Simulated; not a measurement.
# HRh (Fm-3m): convergence with smearing width

Aim: find how far smearing width must go before the results for HRh settle, at PBE+U. This setting moves, with any that are tied to it; all else stays.

Everything below comes from runs of the program. Logs are shortened: lines on timing, memory, paths and dates and some standing lists are left out, and cuts for length are marked.

## (1) The structure

It takes space group Fm-3m (No. 225, cubic). Conventional cell: a = 4.025 Å, b = 4.025 Å, c = 4.025 Å, α = 90.00°, β = 90.00°, γ = 90.00°. Rh (site symmetry m-3m) is surrounded by 6 H at 2.01 Å. Around H (site symmetry m-3m) lie 6 Rh at 2.01 Å.

The cell comes from a database or a generator and needn't be the stable form of this composition.

## (2) With smearing width 0.3 eV

input.yaml

```yaml
crystal:
  lattice:
    - [0.0, 2.0124788818, 2.0124788818]
    - [2.0124788818, 0.0, 2.0124788818]
    - [2.0124788818, 2.0124788818, 0.0]
  atoms:
    - { symbol: Rh, position: [0.0, 0.0, 0.0] }
    - { symbol: H, position: [0.5, 0.5, 0.5] }
hamiltonian:
  xc: pbe
  pseudopotentials: { kind: paw }
  hubbard: { sites: [{ species: Rh, l: d, u_eff: 4.5 }] }
kpoints:
  mp_grid: { grid: [10, 10, 10] }
scf:
  occupations: { method: cold, width: 0.3 }
output:
  forces: true
  stress: true
  eigenvalues: true
```

Potentials or basis: built-in PAW.

Run with:

```console
$ dft run input.yaml --threads 2 --pin off --max-ram 5632MiB --backend cpu --events-out ev --progress --plain --runs-dir out
```

The program printed:

```text
Warning: RAYON_NUM_THREADS=2 ignored (pool sized by the plan → 2); use --threads N
Rh: projections on atomic orbitals take those of the free atom [Ar 3d10] 4s2 4p6 4d8 5s1, of charge +0.00 (hamiltonian.pseudopotentials.projection_atoms); the dataset's partial waves leave at most 8.9e-6 of an orbital's norm unspanned inside its sphere
H: projections on atomic orbitals take those of the free atom 1s1, of charge +0.00 (hamiltonian.pseudopotentials.projection_atoms); the dataset's partial waves leave at most 1.2e-11 of an orbital's norm unspanned inside its sphere
Engine: dft, x86_64-unknown-linux-gnu
Pseudopotentials: kind: paw
Pseudopotential: Rh, paw, valence charge 17, recommended cutoff 420 eV (normal), Rh.paw
Pseudopotential: H, paw, valence charge 1, recommended cutoff 420 eV (normal), H.paw
Functional definition: PBE
  parameter kappa = 0.804
  parameter beta = 0.06672455060314922
  exchange = pbe_x(kappa = kappa, mu = beta*pi^2/3)
  correlation = pbe_c(beta = beta)
Crystal: 2 atoms, lattice volume = 16.301 Å³
Basis set: ecut = 420 eV, 331 PW (Γ), exchange–correlation on 40×40×40 points (8 copies of the dense FFT grid, shifted against one another)
Bands: 13, of which v1, the nominal top of the filled ones, is band 9 counted from 1 (8 counted from 0)
Symmetry: 48 space group operations
Space group: Fm-3m (ITA 225), of the structure as read, at distance tolerance 2.5e-5 Å
k-points: 47 of 1000
Non-local potential: Rh, projectors of the file, l = 0: 3, l = 1: 2, l = 2: 2, l = 3: 1
Non-local potential: H, projectors of the file, l = 0: 2, l = 1: 1
PAW form: soft (Blöchl's): semilocal exchange-correlation on the pseudo side does not see the compensation charge
PAW one-centre angular grid: Rh, 590 points (default); XC on 64 Gauss nodes
PAW one-centre angular grid: H, 110 points (default); XC on 64 Gauss nodes
Initial density: superposition of atomic densities (chi_scale 0.1, normalization cell, long waves kept (reshape's long-wave potential 0.00 eV rms))
Initial wavefunctions: pseudopotential atomic-orbital guess
Functional: x = pbe(κ = 0.804, μ = 0.2195149727645171), c = pbe(β = 0.06672455060314922)
SCF iter   1: F=—  HF=-6415.765260 eV  |F-HF|=—  |Δ(HF+E_count)|=         —  Δρ=6.90e-2  dr2=8.87e-1  ethr=3.10e-3  ⟨swp⟩=4.5  Hψ=2939  notcnv=0
preconditioner: auto → none  [metal: Δε(μ)=0.024 eV  Ē_g=12.376 eV  σ=0.300 eV  W_gap=0.05  n_scr=8 (ndim 8)  ℏωp=29.1 eV  f_vac=0.000  D(μ)=2.26/eV (n_scr^D=26)  sad-step TF]
SCF iter   2: F=—  HF=-6415.555508 eV  |F-HF|=—  |Δ(HF+E_count)|=   2.10e-1  S|Δr|=    0.00e0  Δρ=2.26e-2  dr2=8.90e-2  ethr=3.10e-3  ⟨swp⟩=2.0  Hψ=1136  notcnv=0
SCF iter   3: F=—  HF=-6415.553722 eV  |F-HF|=—  |Δ(HF+E_count)|=   1.79e-3  S|Δr|=    0.00e0  Δρ=7.33e-3  dr2=2.95e-3  ethr=4.94e-4  ⟨swp⟩=2.4  Hψ=835  notcnv=0
SCF iter   4: F=—  HF=-6415.559225 eV  |F-HF|=—  |Δ(HF+E_count)|=   5.50e-3  S|Δr|=    0.00e0  Δρ=2.11e-3  dr2=2.23e-4  ethr=1.64e-5  ⟨swp⟩=2.2  Hψ=1241  notcnv=0
SCF iter   5: F=—  HF=-6415.559496 eV  |F-HF|=—  |Δ(HF+E_count)|=   2.71e-4  S|Δr|=    0.00e0  Δρ=7.19e-4  dr2=1.72e-5  ethr=1.24e-6  ⟨swp⟩=2.1  Hψ=955  notcnv=0
SCF iter   6: F=—  HF=-6415.559536 eV  |F-HF|=—  |Δ(HF+E_count)|=   4.03e-5  S|Δr|=    0.00e0  Δρ=8.63e-5  dr2=3.30e-7  ethr=9.55e-8  ⟨swp⟩=2.1  Hψ=1039  notcnv=0
SCF iter   7: F=-6415.559537 eV  HF=-6415.559537 eV  |F-HF|=3.63e-9  |Δ(HF+E_count)|=   5.48e-7  S|Δr|=    0.00e0  Δρ=8.47e-6  dr2=6.58e-9  ethr=5.56e-10  ⟨swp⟩=5.0  Hψ=2628  notcnv=0
SCF 1 converged in 7 iterations: F = -6415.559537 eV  dr2 = 6.58e-9
SCF converged after 7 iterations
Stability not checked: this state was not tested for a lower state beside it, because cold or Methfessel-Paxton smearing, or corrected tetrahedra, fill the levels in a way that the test cannot read (fill_not_monotonic; see scf.lower_state_search)
Free energy (F): -6415.559537 eV
Harris-Foulkes:  -6415.559537 eV  (|F-HF|=3.63e-9)
Internal energy: -6415.556483 eV  (E = F + TS)
E sigma→0 (E₀):  -6415.558519 eV
Entropy (-TS):   -0.003054 eV (-1.527 meV/atom)
Fermi energy:    18.567515 eV
--- Per-component energies (eV) ---
  E_band       = -122.724169
  E_kinetic    = 590.830540
  E_local      = -1712.727034  (includes V_loc(G=0)·N_el)
  E_nonlocal   = 359.794623
  E_hartree    = 609.093414
  E_xc         = -231.288783
  E_vxc        = -290.787745  (∫ρ·V_xc dr)
  E_hubbard    = 2.965084  (on-site DFT+U / exact-exchange correction)
  E_vhub       = -13.034396  (the Hubbard potential's part of the band-sum identity)
  E_paw        = -3589.548825  (= ΣΔE_a)
  E_vpaw       = -274.983373  (= ΣTr[D̂ρ^β])
  E_aug_tail   = 0.000180  (compensation charges beyond the density's cutoff)
  E_ewald      = -2444.675682
  E_smearing   = -0.003054  (= −TS)
  E_closure    = 0.000000  (closes the sum)
  Σ components = -6415.559537   (vs F -6415.559537, Δ=0.00e0)
--- Forces (eV/Å), atoms counted from 1 ---
  atom   1  Rh    -0.00000000     0.00000000     0.00000000
  atom   2  H      0.00000000    -0.00000000     0.00000000
  max |Σ_I F_I| component: 2.63e-31 eV/Å
--- Stress (GPa, compression-positive) ---
        0.980741      -0.000000      -0.000000
        0.000000       0.980741       0.000000
        0.000000      -0.000000       0.980741
  P = ⅓ Tr σ = 0.9807 GPa (9.807 kbar)
--- Band table (eV; the first three rows and the last of 47) ---
  k-point 0: bands = ["-58.2954", "-26.0225", "-26.0225", "-26.0225", "8.8301", "15.5498", "15.5498", "15.5498", "17.3261", "17.3261", "30.9063", "34.6761", "36.3795"]
  k-point 1: bands = ["-58.2900", "-26.0667", "-26.0284", "-26.0284", "9.1417", "15.3918", "15.6700", "15.6700", "17.2418", "17.2418", "29.6504", "35.0618", "36.8599"]
  k-point 2: bands = ["-58.2770", "-26.1811", "-26.0438", "-26.0438", "10.0078", "15.0014", "15.8320", "15.8320", "17.2295", "17.2295", "27.7008", "35.1944", "38.1216"]
  k-point 46: bands = ["-58.2209", "-26.3557", "-26.2778", "-26.1945", "10.8966", "14.2071", "15.5277", "17.1304", "18.9146", "24.2069", "25.6343", "27.8387", "28.1137"]
Occupation matrices written to <dir>
```

occupation_matrices:

```text
# The occupation matrices of the corrected shells as a run of the program 0.0.0 ended. An entry of
# hamiltonian.hubbard.sites starts from them by `starting_ns: <path of this file>`, where that key's refused
# combinations let it.
# Free energy -6415.559537 eV.
# projection_atom_Rh: [Ar 3d10] 4s2 4p6 4d8 5s1
# projection_atom_H: 1s1
format: dft-occupation-matrices/1
state: converged
spin: unpolarized
projectors: all-electron-ortho-atomic
projection_frame: null
lattice: # Å
  - [0.0, 2.0124788818, 2.0124788818]
  - [2.0124788818, 0.0, 2.0124788818]
  - [2.0124788818, 2.0124788818, 0.0]
atoms: # fractions of the lattice vectors
  - {symbol: Rh, position: [0.0, 0.0, 0.0]}
  - {symbol: H, position: [0.5, 0.5, 0.5]}
sites: # a site counts the atoms from 0
  - {site: 0, l: d, shell: 4, starting_ns: [{spin: up, occupation_matrix: site0_d}]} # 8.429 electrons, filled orbitals 5
occupation_matrices: # on the real harmonics m = 0, +1, -1, ... of the Cartesian axes; of spinors up first
  site0_d:
    matrix:
      - [0.8114572389465403, 1.1773847125575456e-19, -1.0908396488273587e-18, -3.063223158945939e-17, -1.0216417906395782e-18]
      - [5.514193402499563e-19, 0.8638136564501054, -2.2374890591825686e-18, -1.0018449307097743e-18, 5.173637263793985e-19]
      - [-1.0908396488273587e-18, -2.2374890591825686e-18, 0.8638136564501054, -5.643804702529123e-18, -1.30041351207942e-19]
      - [-4.928050895621007e-17, 8.235724177573009e-20, -6.5111664405175264e-18, 0.8114572389465403, 1.7346221797998781e-18]
      - [-3.190046135610587e-18, 5.173637263793985e-19, -1.30041351207942e-19, 1.8430423970484285e-18, 0.8638136564501054]
```

Run time: 0.47 s. Hardware: 2 threads of AMD EPYC 9R45 (Zen 5), shared host; peak memory 0.31 GiB.

What came out:

```yaml
Free_energy: -6415.5595 eV
Pressure: 1.0 GPa
Band_gap_on_the_k_mesh: none (metal or under the smearing width)
```

## (3) With smearing width 0.2 eV

Changes to input.yaml since step 2:

```diff
@@ -15,3 +15,3 @@
 scf:
-  occupations: { method: cold, width: 0.3 }
+  occupations: { method: cold, width: 0.2 }
 output:
```

Potentials or basis: built-in PAW.

Run with:

```console
$ dft run input.yaml --threads 2 --pin off --max-ram 5632MiB --backend cpu --events-out ev --progress --plain --runs-dir out
```

Run time: 0.47 s. Hardware: 2 threads of AMD EPYC 9R45 (Zen 5), shared host; peak memory 0.31 GiB.

What came out:

* Free energy: -6415.5592 eV
* Pressure: 1.0 GPa
* Band gap on the k mesh: none (metal or under the smearing width)

## (4) With smearing width 0.15 eV

Changes to input.yaml since step 3:

```diff
@@ -15,3 +15,3 @@
 scf:
-  occupations: { method: cold, width: 0.2 }
+  occupations: { method: cold, width: 0.15 }
 output:
```

Run with:

```console
$ dft run input.yaml --threads 2 --pin off --max-ram 5632MiB --backend cpu --events-out ev --progress --plain --runs-dir out
```

Wall time 0.48 s (2 threads of AMD EPYC 9R45 (Zen 5), shared host); peak memory 0.31 GiB.

What came out:

* Free energy: -6415.5592 eV
* Pressure: 1.1 GPa
* Band gap on the k mesh: none (metal or under the smearing width)

## (5) With smearing width 0.1 eV

Changes to input.yaml since step 4:

```diff
@@ -15,3 +15,3 @@
 scf:
-  occupations: { method: cold, width: 0.15 }
+  occupations: { method: cold, width: 0.1 }
 output:
```

Run with:

```console
$ dft run input.yaml --threads 2 --pin off --max-ram 5632MiB --backend cpu --events-out ev --progress --plain --runs-dir out
```

Wall time 0.47 s (2 threads of AMD EPYC 9R45 (Zen 5), shared host); peak memory 0.31 GiB.

Results:

```
Free energy            : -6415.5597 eV
Pressure               : 1.1 GPa
Band gap on the k mesh : none (metal or under the smearing width)
```

## (6) With smearing width 0.05 eV

Changes to input.yaml since step 5:

```diff
@@ -15,3 +15,3 @@
 scf:
-  occupations: { method: cold, width: 0.1 }
+  occupations: { method: cold, width: 0.05 }
 output:
```

Potentials or basis: built-in PAW.

Run with:

```console
$ dft run input.yaml --threads 2 --pin off --max-ram 5632MiB --backend cpu --events-out ev --progress --plain --runs-dir out
```

Run time: 0.48 s. Hardware: 2 threads of AMD EPYC 9R45 (Zen 5), shared host; peak memory 0.3 GiB.

It converged, with:

```
Free energy            : -6415.5606 eV
Pressure               : 1.0 GPa
Band gap on the k mesh : none (metal or under the smearing width)
```

## (7) With smearing width 0.025 eV

Changes to input.yaml since step 6:

```diff
@@ -15,3 +15,3 @@
 scf:
-  occupations: { method: cold, width: 0.05 }
+  occupations: { method: cold, width: 0.025 }
 output:
```

Run with:

```console
$ dft run input.yaml --threads 2 --pin off --max-ram 5632MiB --backend cpu --events-out ev --progress --plain --runs-dir out
```

Wall time 0.47 s (2 threads of AMD EPYC 9R45 (Zen 5), shared host); peak memory 0.31 GiB.

Results (log left out):

```yaml
Free_energy: -6415.5607 eV
Pressure: 1.0 GPa
Band_gap_on_the_k_mesh: none (metal or under the smearing width)
```

## (8) With smearing width 0.01 eV

Changes to input.yaml since step 7:

```diff
@@ -15,3 +15,3 @@
 scf:
-  occupations: { method: cold, width: 0.025 }
+  occupations: { method: cold, width: 0.01 }
 output:
```

Run with:

```console
$ dft run input.yaml --threads 2 --pin off --max-ram 5632MiB --backend cpu --events-out ev --progress --plain --runs-dir out
```

Run time: 0.46 s. Hardware: 2 threads of AMD EPYC 9R45 (Zen 5), shared host; peak memory 0.31 GiB.

Results (log left out):

| Property | Result |
| --- | --- |
| Free energy | -6415.5607 eV |
| Pressure | 1.0 GPa |
| Band gap on the k mesh | none (metal or under the smearing width) |

## (9) With smearing width 0.005 eV

Changes to input.yaml since step 8:

```diff
@@ -15,3 +15,3 @@
 scf:
-  occupations: { method: cold, width: 0.01 }
+  occupations: { method: cold, width: 0.005 }
 output:
```

Potentials or basis: built-in PAW.

Run with:

```console
$ dft run input.yaml --threads 2 --pin off --max-ram 5632MiB --backend cpu --events-out ev --progress --plain --runs-dir out
```

Wall time 0.46 s (2 threads of AMD EPYC 9R45 (Zen 5), shared host); peak memory 0.3 GiB.

Results (log left out):

```
Free energy            : -6415.5606 eV
Pressure               : 1.0 GPa
Band gap on the k mesh : none (metal or under the smearing width)
```

## (10) Result

| smearing width | energy less the tightest run, at zero smearing (meV/atom) | pressure (GPa) | SCF cycles | CPU time (s) | peak memory (GiB) |
| --- | --- | --- | --- | --- | --- |
| 0.3 eV | 1.06 | 0.98 | 7 | 0.76 | 0.31 |
| 0.2 eV | 0.76 | 1.04 | 7 | 0.77 | 0.31 |
| 0.15 eV | 0.68 | 1.10 | 7 | 0.77 | 0.31 |
| 0.1 eV | 0.16 | 1.08 | 7 | 0.78 | 0.31 |
| 0.05 eV | -0.04 | 1.03 | 7 | 0.79 | 0.3 |
| 0.025 eV | -0.03 | 1.02 | 7 | 0.78 | 0.31 |
| 0.01 eV | -0.01 | 1.03 | 6 | 0.76 | 0.31 |
| 0.005 eV | 0.00 | 1.03 | 6 | 0.76 | 0.3 |

Against the tightest run, the energy stays within 1 meV/atom from 0.2 eV on; the pressure stays within 0.1 GPa from 0.3 eV on. Narrower smearing needs a denser k mesh, so at a fixed mesh the narrowest width isn't the most accurate. The tightest run that finished is the yardstick and may itself not be fully converged.

Caveats: U without spin polarisation on a metal has little footing; the U is typed as a test and isn't derived for this compound.
